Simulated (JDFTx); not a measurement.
**RuN: single point with PBE**

RuN:

```xyz
2
Lattice="0.0000 2.2821 2.2821 2.2821 0.0000 2.2821 2.2821 2.2821 0.0000" Properties=species:S:1:pos:R:3 pbc="T T T"
Ru    0.0387   -0.0074   -0.0264
N     1.1623    1.1195    1.1566
```

The cell comes from a database or a generator and needn't be the stable form of this composition.

The cell isn't the ideal one: atoms moved at random, drawn with an rms of 0.05 Å.

```json
{
 "Program": "JDFTx 1.7.0 (patched build)",
 "Task": "single point",
 "Functional": "PBE",
 "Potentials or basis": "PseudoDojo-SR-PBE-0.5-standard",
 "Cutoff": "1143 eV",
 "Density cutoff": "9143 eV",
 "k mesh": "10 × 10 × 10",
 "Occupations": "fermi-dirac, width 0.05 eV",
 "Spin": "no spin polarisation",
 "Density cutoff over wavefunction cutoff": "8",
 "Max SCF steps": "100",
 "SCF threshold on the energy": "1e-09 Ha",
 "Solver of the electrons": "scf",
 "Further solve for the empty bands": "yes"
}
```

```
Pressure               : -2.0 GPa
Largest force          : 0.546 eV/Å
Band gap on the k mesh : none (metal or under the smearing width)
Loewdin charges        : Ru +0.66; N -0.55 e
```

Forces in eV/Å, atoms in the order of the input:
```
Ru  -0.185 -0.141  0.494
N    0.185  0.141 -0.494
```

Stress tensor (GPa, compression positive):
```
-1.89 -3.16  0.89
-3.16 -1.87  1.18
 0.89  1.18 -2.15
```

Levels at points of the mesh, in eV from the Fermi level:
| k point | band 7 | band 8 | band 9 | band 10 | band 11 | band 12 | band 13 |
| --- | --- | --- | --- | --- | --- | --- | --- |
| (0.00, 0.00, 0.00) | -6.95 | -6.76 | -1.59 | -1.59 | 1.30 | 4.08 | 4.44 |
| (0.00, 0.00, 0.50) | -6.42 | -6.30 | -1.13 | -1.04 | -0.46 | 2.89 | 2.93 |
| (0.00, 0.50, 0.00) | -6.18 | -6.13 | -1.21 | -1.03 | -0.82 | 2.40 | 2.50 |
| (0.00, 0.50, 0.50) | -4.72 | -4.60 | -2.66 | -0.63 | 0.29 | 0.64 | 0.76 |
| (0.50, 0.00, 0.00) | -6.17 | -6.12 | -1.20 | -1.04 | -0.85 | 2.37 | 2.47 |
| (0.50, 0.00, 0.50) | -4.70 | -4.61 | -2.65 | -0.63 | 0.28 | 0.66 | 0.75 |
| (0.50, 0.50, 0.00) | -4.82 | -4.49 | -2.67 | -0.63 | 0.30 | 0.54 | 0.87 |
| (0.50, 0.50, 0.50) | -6.26 | -6.24 | -1.21 | -1.01 | -0.65 | 2.60 | 2.70 |

It took 13 min on 1 thread of Arm Neoverse V1, on a shared host, peak memory 0.74 GiB.

Caveat: the atomic charges don't sum to the cell's charge.
